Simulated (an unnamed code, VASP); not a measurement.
# Ta (monovacancy in Ta) in two plane-wave programs, part 2 of 2

Wanted: the spread between two codes on one cell, functional and k mesh. Of the first pair: The structure shown is the start of the unnamed-code relaxation below; VASP solves that cell, so the two are compared at the walk's first step.

VASP 6.6.1 and the unnamed code.

So far. Step 3 (VASP: single point, PBE, start cell, pair 1): The run ends at a pressure of -1.70 GPa, with forces up to 0.54 eV/Å.

### Step 6. VASP: single point, PBE, relaxed atoms in a fixed cell, pair 2

Level of this step: PBE; plane waves and PAW (Ta_pv) (VASP).

The same cell, functional, mesh and smearing now go to VASP, with its own data sets.

Input file INCAR:

```
SYSTEM = Ta
PREC = Accurate
ENCUT = 400
EDIFF = 1E-06
NELM = 120
ISMEAR = 1
SIGMA = 0.1
LREAL = Auto
ALGO = Normal
GGA = PE
NBANDS = 200
LASPH = .TRUE.
LORBIT = 11
LWAVE = .FALSE.
LCHARG = .FALSE.
ISIF = 2
GGA_COMPAT = .FALSE.
KPAR = 4
```

Input file POSCAR:

```
Ta
1.0
    0.0000000000      6.6411961400      6.6411961400
    6.6411961400      0.0000000000      6.6411961400
    6.6411961400      6.6411961400      0.0000000000
Ta
31
Direct
    0.0000000000      0.0000000000      0.0000000000
    0.1274415289      0.1274415289      0.1274415289
    0.2500000000      0.2500000000      0.2500000000
    0.3816264793      0.3816264793      0.3816264793
    0.0000000000      0.0000000000      0.5000000000
    0.1274415289      0.1274415289      0.6176754134
    0.2423953981      0.2423953981      0.7576046019
    0.3816264793      0.3816264793      0.8551205622
    0.0000000000      0.5000000000      0.0000000000
    0.1274415289      0.6176754134      0.1274415289
    0.2423953981      0.7576046019      0.2423953981
    0.3816264793      0.8551205622      0.3816264793
    0.0000000000      0.5000000000      0.5000000000
    0.1448794378      0.6183735207      0.6183735207
    0.2423953981      0.7576046019      0.7576046019
    0.3823245866      0.8725584711      0.8725584711
    0.5000000000      0.0000000000      0.0000000000
    0.6176754134      0.1274415289      0.1274415289
    0.7576046019      0.2423953981      0.2423953981
    0.8551205622      0.3816264793      0.3816264793
    0.5000000000      0.0000000000      0.5000000000
    0.6183735207      0.1448794378      0.6183735207
    0.7576046019      0.2423953981      0.7576046019
    0.8725584711      0.3823245866      0.8725584711
    0.5000000000      0.5000000000      0.0000000000
    0.6183735207      0.6183735207      0.1448794378
    0.7576046019      0.7576046019      0.2423953981
    0.8725584711      0.8725584711      0.3823245866
    0.6183735207      0.6183735207      0.6183735207
    0.7500000000      0.7500000000      0.7500000000
    0.8725584711      0.8725584711      0.8725584711
```

Input file KPOINTS:

```
Automatic mesh
0
Gamma
4 4 4
0 0 0
```

PAW data sets: Ta_pv (PBE family, release 64).

Started as:

```sh
mpirun -np 4 vasp_std
```

Numbers of over 12 decimals in the logs are rounded to 6 here.

What it wrote:

```text
[... set-up lines as in an earlier step ...]
 entering main loop
       N       E                     dE             d eps       ncg     rms          rms(c)
DAV:   1     0.342494046307E+04    0.34249E+04   -0.16254E+05  3248   0.147E+03
DAV:   2    -0.156211101192E+03   -0.35812E+04   -0.34844E+04  3384   0.487E+02
DAV:   3    -0.369328579313E+03   -0.21312E+03   -0.19965E+03  4048   0.991E+01
DAV:   4    -0.379083698214E+03   -0.97551E+01   -0.92569E+01  3816   0.167E+01
[...]
DAV:  16    -0.363321290912E+03    0.71881E-05   -0.59880E-05  4232   0.267E-02    0.156E-02
DAV:  17    -0.363321282622E+03    0.82906E-05   -0.15322E-05  3984   0.148E-02    0.459E-03
DAV:  18    -0.363321281666E+03    0.95566E-06   -0.20996E-06  2384   0.447E-03
   1 F= -.36332128E+03 E0= -.36332013E+03  d E =-.345437E-02
```

From OUTCAR (step 6):

```text
  Total      -11.1284571    -11.1284571    -11.1284571      0.0000000     -0.0000000      0.0000000
  in kB      -30.4352323    -30.4352323    -30.4352323      0.0000000     -0.0000000      0.0000000
  external PRESSURE =     -30.4352323 kB  Pullay stress =       0.0000000 kB

 POSITION                                       TOTAL-FORCE (eV/Angst)
 -----------------------------------------------------------------------------------
      0.00000      0.00000      0.00000        -0.000000     -0.000000      0.000000
      1.69273      1.69273      1.69273         0.001660      0.001660      0.001660
      3.32060      3.32060      3.32060        -0.000000     -0.000000      0.000000
      5.06891      5.06891      5.06891        -0.006154     -0.006154     -0.006154
      3.32060      3.32060      0.00000        -0.000000     -0.000000      0.000000
      4.94847      4.94847      1.69273        -0.001660     -0.001660      0.001660
      6.64120      6.64120      3.21959        -0.000000     -0.000000      0.024853
      8.21348      8.21348      5.06891         0.006154      0.006154     -0.006154
      3.32060      0.00000      3.32060        -0.000000     -0.000000      0.000000
      4.94847      1.69273      4.94847        -0.001660      0.001660     -0.001660
      6.64120      3.21959      6.64120        -0.000000      0.024853      0.000000
      8.21348      5.06891      8.21348         0.006154     -0.006154      0.006154
      6.64120      3.32060      3.32060        -0.000000     -0.000000      0.000000
      8.21348      5.06891      5.06891         0.006154     -0.006154     -0.006154
[...]
-----------------------------------------------------------------------------------
    total drift:                                0.000000      0.000000      0.000000

  FREE ENERGIE OF THE ION-ELECTRON SYSTEM (eV)
  ---------------------------------------------------
  free  energy   TOTEN  =      -363.3212816659 eV

  energy  without entropy=     -363.3178272985  energy(sigma->0) =     -363.32013021

[... 1 part as in an earlier step ...]

[... 2 further parts left out ...]
[key lines of the parts left out:]
E-fermi :   5.1400
```

The run ends at a pressure of -3.04 GPa, with forces up to 0.025 eV/Å.

### Step 7. Side by side

What differs besides the data sets and the points named for the pairs above, as far as they apply: the data sets hold 403 valence electrons in the unnamed code (on its default PAW (the set named soft_2) files) and 341 in VASP. Total energies have different zeros and are not compared.

The largest component of a force difference here is 9 meV/Å.

### Step 8. The unnamed code: relaxation, PBE

The two programs are compared at the cell with which this relaxation starts, whose forces are those of its first step.

The structure compared here is the start of the unnamed-code relaxation; VASP solves that cell, so the two are compared at the walk's first step.

Input file input.yaml:

```yaml
relax:
  f_tol: 0.02
  max_steps: 80
  escape_saddle: false
crystal:
  lattice:
    - [0.0, 6.64119614, 6.64119614]
    - [6.64119614, 0.0, 6.64119614]
    - [6.64119614, 6.64119614, 0.0]
  atoms:
    - { symbol: Ta, position: [0.0, 0.0, 0.0] }
    - { symbol: Ta, position: [0.125, 0.125, 0.125] }
    - { symbol: Ta, position: [0.25, 0.25, 0.25] }
    - { symbol: Ta, position: [0.5, 0.5, 0.5] }
    - { symbol: Ta, position: [0.0, 0.0, 0.5] }
    - { symbol: Ta, position: [0.125, 0.125, 0.625] }
    - { symbol: Ta, position: [0.25, 0.25, 0.75] }
    - { symbol: Ta, position: [0.375, 0.375, 0.875] }
    - { symbol: Ta, position: [0.0, 0.5, 0.0] }
    - { symbol: Ta, position: [0.125, 0.625, 0.125] }
    - { symbol: Ta, position: [0.25, 0.75, 0.25] }
    - { symbol: Ta, position: [0.375, 0.875, 0.375] }
    - { symbol: Ta, position: [0.0, 0.5, 0.5] }
    - { symbol: Ta, position: [0.125, 0.625, 0.625] }
    - { symbol: Ta, position: [0.25, 0.75, 0.75] }
    - { symbol: Ta, position: [0.375, 0.875, 0.875] }
    - { symbol: Ta, position: [0.5, 0.0, 0.0] }
    - { symbol: Ta, position: [0.625, 0.125, 0.125] }
    - { symbol: Ta, position: [0.75, 0.25, 0.25] }
    - { symbol: Ta, position: [0.875, 0.375, 0.375] }
    - { symbol: Ta, position: [0.5, 0.0, 0.5] }
    - { symbol: Ta, position: [0.625, 0.125, 0.625] }
    - { symbol: Ta, position: [0.75, 0.25, 0.75] }
    - { symbol: Ta, position: [0.875, 0.375, 0.875] }
    - { symbol: Ta, position: [0.5, 0.5, 0.0] }
    - { symbol: Ta, position: [0.625, 0.625, 0.125] }
    - { symbol: Ta, position: [0.75, 0.75, 0.25] }
    - { symbol: Ta, position: [0.875, 0.875, 0.375] }
    - { symbol: Ta, position: [0.625, 0.625, 0.625] }
    - { symbol: Ta, position: [0.75, 0.75, 0.75] }
    - { symbol: Ta, position: [0.875, 0.875, 0.875] }
basis:
  ecutwfc: 420
  xc_grid: 2
hamiltonian:
  xc: pbe
kpoints:
  mp_grid: { grid: [4, 4, 4] }
scf:
  occupations: { method: methfessel_paxton, width: 0.1 }
  max_iter: 120
output:
  forces: true
checkpoint:
  write: "../end.run"
  compress: false
  write_wavefunctions: true
  write_every: 100000
```

Started as:

```sh
dft run input.yaml --threads 4 --pin off --max-ram 14131MiB --backend cpu --events-out ev --progress --plain --runs-dir out
```

What it wrote:

```text
[...]
Crystal: 31 atoms, lattice volume = 585.826 Å³
Basis set: ecut = 420 eV, 11575 PW (Γ), exchange–correlation on 128×128×128 points (8 copies of the dense FFT grid, shifted against one another)
Bands: 242, of which v1, the nominal top of the filled ones, is band 202 counted from 1 (201 counted from 0)
Symmetry: 48 space group operations
[...]
k-points: 8 of 64
[...]
- { symbol: Ta, position: [0.125, 0.125, 0.125] }
    - { symbol: Ta, position: [0.256626, 0.256626, 0.256626] }
    - { symbol: Ta, position: [0.493374, 0.493374, 0.493374] }
    - { symbol: Ta, position: [0.00244154, 0.00244154, 0.492675] }
    - { symbol: Ta, position: [0.117395, 0.117395, 0.632605] }
    - { symbol: Ta, position: [0.256626, 0.256626, 0.730121] }
    - { symbol: Ta, position: [0.375000, 0.375000, 0.875] }
[...]
- { symbol: Ta, position: [0.875, 0.875, 0.375] }
    - { symbol: Ta, position: [0.625, 0.625, 0.625] }
    - { symbol: Ta, position: [0.747558, 0.747558, 0.747558] }
    - { symbol: Ta, position: [0.875, 0.875, 0.875] }
```

It took 82 s on 4 threads of Arm Neoverse V2, shared host; peak memory 3.2 GiB.

### Step 9. VASP: single point, PBE, start cell, pair 3

The same cell, functional, mesh and smearing now go to VASP, with its own data sets.

INCAR is that of step 6.

Input file POSCAR:

```
Ta
1.0
    0.0000000000      6.6411961435      6.6411961435
    6.6411961435      0.0000000000      6.6411961435
    6.6411961435      6.6411961435      0.0000000000
Ta
31
Direct
    0.9999999946      0.9999999946      0.9999999730
    0.1249999919      0.1249999919      0.1249999703
    0.2499999946      0.2499999946      0.2499999730
    0.4999999892      0.4999999892      0.4999999676
    0.9999999946      0.9999999946      0.4999999622
    0.1249999973      0.1249999973      0.6249999649
    0.2499999946      0.2499999946      0.7499999622
    0.3749999919      0.3749999919      0.8749999703
    0.9999999946      0.4999999838      0.9999999730
    0.1249999973      0.6249999865      0.1249999757
    0.2499999946      0.7499999838      0.2499999730
    0.3749999919      0.8749999919      0.3749999703
    0.0000000000      0.4999999892      0.4999999676
    0.1249999973      0.6249999865      0.6249999649
    0.2500000000      0.7499999892      0.7499999676
    0.3749999919      0.8749999919      0.8749999703
    0.4999999838      0.9999999946      0.9999999730
    0.6249999865      0.1249999973      0.1249999757
    0.7499999838      0.2499999946      0.2499999730
    0.8749999919      0.3749999919      0.3749999703
    0.4999999892      0.0000000000      0.4999999676
    0.6249999865      0.1249999973      0.6249999649
    0.7499999892      0.2500000000      0.7499999676
    0.8749999919      0.3749999919      0.8749999703
    0.4999999892      0.4999999892      0.9999999784
    0.6249999865      0.6249999865      0.1249999757
    0.7499999892      0.7499999892      0.2499999784
    0.8749999919      0.8749999919      0.3749999703
    0.6249999919      0.6249999919      0.6249999703
    0.7499999892      0.7499999892      0.7499999676
    0.8749999919      0.8749999919      0.8749999703
```

KPOINTS is that of step 6.

Started as:

```sh
mpirun -np 4 vasp_std
```

What it wrote:

```text
[... set-up lines as in an earlier step ...]
 entering main loop
       N       E                     dE             d eps       ncg     rms          rms(c)
DAV:   1     0.342724060231E+04    0.34272E+04   -0.16262E+05  3248   0.147E+03
DAV:   2    -0.154900120822E+03   -0.35821E+04   -0.34869E+04  3352   0.487E+02
DAV:   3    -0.368283515770E+03   -0.21338E+03   -0.19945E+03  4056   0.989E+01
DAV:   4    -0.378060398954E+03   -0.97769E+01   -0.91804E+01  3760   0.165E+01
[...]
DAV:  17    -0.362681404255E+03    0.39468E-05   -0.48791E-06  2984   0.883E-03    0.319E-03
DAV:  18    -0.362681403223E+03    0.10314E-05   -0.10665E-06  2160   0.342E-03    0.105E-03
DAV:  19    -0.362681403031E+03    0.19219E-06   -0.18616E-07  1864   0.144E-03
   1 F= -.36268140E+03 E0= -.36268052E+03  d E =-.265219E-02
```

Hardware: 4 MPI ranks of Intel Xeon 6975P-C (Granite Rapids), shared host.

Parts of OUTCAR (step 9):

```text
  Total       -6.2186335     -6.2186335     -6.2186335     -0.0000000     -0.0000000      0.0000000
  in kB      -17.0073491    -17.0073491    -17.0073491     -0.0000000     -0.0000000      0.0000000
  external PRESSURE =     -17.0073491 kB  Pullay stress =       0.0000000 kB

 POSITION                                       TOTAL-FORCE (eV/Angst)
 -----------------------------------------------------------------------------------
     13.28239     13.28239     13.28239         0.128462      0.128462      0.128462
      1.66030      1.66030      1.66030        -0.000000     -0.000000     -0.000000
      3.32060      3.32060      3.32060         0.204151      0.204151      0.204151
      6.64120      6.64120      6.64120        -0.204151     -0.204151     -0.204151
      9.96179      9.96179     13.28239        -0.128462     -0.128462      0.128462
      4.98090      4.98090      1.66030        -0.000000     -0.000000     -0.543629
      6.64120      6.64120      3.32060        -0.204151     -0.204151      0.204151
      8.30149      8.30149      4.98090        -0.000000     -0.000000     -0.000000
      9.96179     13.28239      9.96179        -0.128462      0.128462     -0.128462
      4.98090      1.66030      4.98090        -0.000000     -0.543629     -0.000000
      6.64120      3.32060      6.64120        -0.204151      0.204151     -0.204151
      8.30149      4.98090      8.30150        -0.000000     -0.000000     -0.000000
      6.64120      3.32060      3.32060        -0.204151      0.204151      0.204151
      8.30149      4.98090      4.98090         0.543629     -0.000000     -0.000000
[...]
-----------------------------------------------------------------------------------
    total drift:                                0.000080      0.000080     -0.000139

  FREE ENERGIE OF THE ION-ELECTRON SYSTEM (eV)
  ---------------------------------------------------
  free  energy   TOTEN  =      -362.6814030311 eV

  energy  without entropy=     -362.6787508398  energy(sigma->0) =     -362.68051897

[... 2 parts as in an earlier step ...]

[... 1 further part left out ...]
[key lines of the parts left out:]
E-fermi :   5.1122
```

The run ends at a pressure of -1.70 GPa, with forces up to 0.54 eV/Å.

### Step 10. Differences

What differs besides the data sets and the points named for the pairs above, as far as they apply: the data sets hold 403 valence electrons in the unnamed code (on its default PAW (the set named soft_2) files) and 341 in VASP. Total energies have different zeros and are not compared.

Forces on 7 of the 31 atoms, those with the largest forces and the largest differences (eV/Å; atoms numbered as in POSCAR):

| atom | unnamed code x, y, z | VASP x, y, z |
| --- | --- | --- |
| Ta6 | 0.000, 0.000, -0.549 | 0.000, 0.000, -0.544 |
| Ta10 | 0.000, -0.549, 0.000 | 0.000, -0.544, 0.000 |
| Ta11 | -0.204, 0.204, -0.204 | -0.204, 0.204, -0.204 |
| Ta14 | 0.549, 0.000, 0.000 | 0.544, 0.000, 0.000 |
| Ta18 | -0.549, 0.000, 0.000 | -0.544, 0.000, 0.000 |
| Ta22 | 0.000, 0.549, 0.000 | 0.000, 0.544, 0.000 |
| Ta26 | 0.000, 0.000, 0.549 | 0.000, 0.000, 0.544 |

The forces differ by 1.3 meV/Å r.m.s., which is 0.7 % of the r.m.s. force of 0.185 eV/Å (both taken over all components).

### Step 11. What came out

| Item | Value |
| --- | --- |
| r.m.s. force difference (single point, PBE, start cell, pair 1) | 1.3 meV/Å |
| r.m.s. force difference (single point, PBE, relaxed atoms in a fixed cell, pair 2) | 2.9 meV/Å |
| r.m.s. force difference (single point, PBE, start cell, pair 3) | 1.3 meV/Å |

In words: The r.m.s. force difference is 2.9 meV/Å (single point, PBE, relaxed atoms in a fixed cell, pair 2), within the 12 meV/Å picked in this series as the mark of a large difference. The data sets hold unlike numbers of valence electrons (403 in the unnamed code and 341 in VASP), so part of the differences may come from the potentials. 1 further pair of this series is not shown here. How closely two codes agree says nothing of how well the functional describes the real material.

[Lines on the potential files, build, host, timing and source positions are cut from VASP's logs without a mark.]

[Logs are printed without paths, hosts, clocks, repeated set-up lines and the standing remarks that a program may print on its own settings, such as how far it seeks lower states.]

[Hosts, paths, dates, database ids (printed as entryN), source tags and the programs' standing remarks are cut or masked in the printed files.]

[VASP runs that did not converge can be left out without a line of their own.]
